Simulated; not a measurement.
# Bands of InP

```xyz
2
Lattice="0.0000 2.8550 2.8550 2.8550 0.0000 2.8550 2.8550 2.8550 0.0000" Properties=species:S:1:pos:R:3 pbc="T T T"
In    0.0000    0.0000    0.0000
P     2.8550    2.8550    2.8550
```

Atom numbers follow the list: In1, P2.

The geometry is COD entry 1538565, unchecked; take it as a test cell.

Spin–orbit coupling is left out, though it moves levels of the heavy atoms by tenths of an eV or more.

Level of theory: DFT, r2SCAN, all-electron LAPW, scalar-relativistic.

Numerical set-up: a Γ-centred 11×11×11 k mesh, Fermi–Dirac smearing of 0.05 eV, basis error target 1 meV/atom, no spin polarisation.

Points in fractions of the reciprocal vectors of this cell: Γ (0, 0, 0), X (0.5, 0, 0.5), U (0.625, 0.25, 0.625), K (0.375, 0.375, 0.75), L (0.5, 0.5, 0.5), W (0.5, 0.25, 0.75). The path joins them by straight lines in the order Γ–X–U–K–Γ–L–W–X; legs that retrace an earlier one aren't tabulated. Energies are in eV from the Fermi level.

Task: List the levels at K between -8 and 3.5 eV.

Result: -4.83, -4.02, -1.53, 0.25.

Task: List the levels at Γ between -8 and 3.5 eV.

Result: -0.26 (×3), 0.26.

Task: List the levels at X between -8 and 3.5 eV.

Result: -4.55, -2.46, -2.15 (×2).

Task: What is the band gap?

Result: none: bands cross the Fermi level, a metal.

Run time: the run behind this (2 atoms in its input) took 14 s on one thread (processor not recorded). The program was a development build.
